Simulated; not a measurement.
**Varying the input for CaGa$_{2}$**

The reference input for the program (plane-wave DFT with PAW):

```yaml
crystal:
  lattice:
    - [4.2388581123, 0.0, 0.0]
    - [-2.1194290561, 3.6709588083, 0.0]
    - [0.0, 0.0, 4.41640909]
  atoms:
    - { symbol: Ca, position: [0.0, 0.0, 0.0] }
    - { symbol: Ga, position: [0.33333333, 0.66666667, 0.5] }
    - { symbol: Ga, position: [0.66666667, 0.33333333, 0.5] }
basis:
  ecutwfc: 420
kpoints:
  mp_grid: { grid: [6, 6, 4] }
hamiltonian:
  xc: pbe
scf:
  occupations: { method: gaussian, width: 0.1 }
output:
  forces: true
  stress: true
  eigenvalues: true
```

Command:

```bash
dft run input.yaml --threads 1 --pin off --max-ram 1331MiB --backend cpu --events-out ev --progress --plain --runs-dir out
```

The run converges in 8 SCF iterations on 21 irreducible k-points: pressure 1.41 GPa, no gap.

The inputs are trials, many of them unsound on purpose. Their numbers show the effect of the settings and aren't properties of the material. Each trial's input is given as a difference from the reference's; energies are extrapolated to zero smearing where there is one, and pressure is positive in compression.

Question: Trial 1:

```diff
 scf:
-  occupations: { method: gaussian, width: 0.1 }
+  occupations: { method: methfessel_paxton }
+  convergence: { dr2_threshold: "1e-12 eV" }
+  self_checks: high
 output:
-  eigenvalues: true
+  eigenvalues: false
```

What happens?

Answer: The run converges in 10 SCF iterations on 21 irreducible k-points: energy 0.02 meV per atom below the reference, pressure 1.42 GPa.

Question: Trial 2:

```diff
 hamiltonian:
+  hubbard: { sites: [{ species: Ga, l: d, u_eff: 0.88 }], projectors: atomic }
 scf:
+  convergence: { dr2_threshold: "1e-3 eV" }
```

What does the program give?

Answer: The run converges in 6 SCF iterations on 21 irreducible k-points: pressure 1.44 GPa, no gap. It warns that the count of filled bands differs between k-points; that the SCF threshold is loose for the forces; that the SCF threshold is loose for the stress. Under a U the state reached may not be the lowest.

Question: Trial 3 (volume scaled):

```diff
 crystal:
   lattice:
-    - [4.2388581123, 0.0, 0.0]
-    - [-2.1194290561, 3.6709588083, 0.0]
-    - [0.0, 0.0, 4.41640909]
+    - [4.4410073616, 0.0, 0.0]
+    - [-2.2205036808, 3.8460251936, 0.0]
+    - [0.0, 0.0, 4.6270256661]
 kpoints:
-  mp_grid: { grid: [6, 6, 4] }
+  mp_grid: { grid: [3, 3, 4] }
 hamiltonian:
-  xc: pbe
+  xc: pbesol
+  hubbard:
+    sites: [{ species: Ga, l: d, u: 4.8, j: 0.38 }]
+    projectors: ortho-atomic
 scf:
+  convergence: { dr2_threshold: "1e-4 eV" }
 output:
-  forces: true
+  forces: false
```

What happens?

Answer: The run converges in 6 SCF iterations on 9 irreducible k-points: pressure -6.74 GPa, no gap. It warns that the count of filled bands differs between k-points; that the SCF threshold is loose for the stress.

Question: Trial 4 (volume scaled):

```diff
 crystal:
   lattice:
-    - [4.2388581123, 0.0, 0.0]
-    - [-2.1194290561, 3.6709588083, 0.0]
-    - [0.0, 0.0, 4.41640909]
+    - [4.4151116863, 0.0, 0.0]
+    - [-2.2075558431, 3.8235988809, 0.0]
+    - [0.0, 0.0, 4.6000453113]
 basis:
-  ecutwfc: 420
+  ecutwfc: 370
```

How does this run end?

Answer: The run converges in 7 SCF iterations on 21 irreducible k-points: energy 29.3 meV per atom above the reference, pressure -3.84 GPa, no gap. It warns that the cutoff lies under the recommended one, 420 eV for these potentials.

Question: Trial 5:

```diff
 basis:
-  ecutwfc: 420
+  ecutwfc: 310
 hamiltonian:
+  dispersion: none
 scf:
+  self_checks: high
```

How does this run end?

Answer: The run converges in 8 SCF iterations on 21 irreducible k-points: pressure 1.56 GPa, no gap. It warns that the cutoff lies under the recommended one, 420 eV for these potentials.

Question: Trial 6:

```diff
-basis:
-  ecutwfc: 420
+basis: {}
 kpoints:
-  mp_grid: { grid: [6, 6, 4] }
+  mp_grid: { kspacing: 1.5 }
 scf:
-  occupations: { method: gaussian, width: 0.1 }
+  occupations: { method: cold, width: 0.066 }
+  max_iter: 300
+magnetization:
+  spin_polarized: true
+  initial_magnetization: 4.0
+  spin_locking: { lock_magnetization: hard }
```

How does this run end?

Answer: The run converges in 10 SCF iterations on 2 irreducible k-points: energy 1.79 eV per atom above the reference, pressure 11.32 GPa, no gap, cell moment 4.00 μB. It warns that the state wasn't tested for a lower one; that the SCF threshold is loose for the stress.

Wall time of the runs with 3 atoms in the input: PBEsol+U single point, 2.2 s; PBE single point (5 runs), 2.5 to 3.9 s each; PBE+U single point, 4.3 s. They ran on one thread (processor not recorded). This isn't a like-for-like benchmark. The program was a development build.
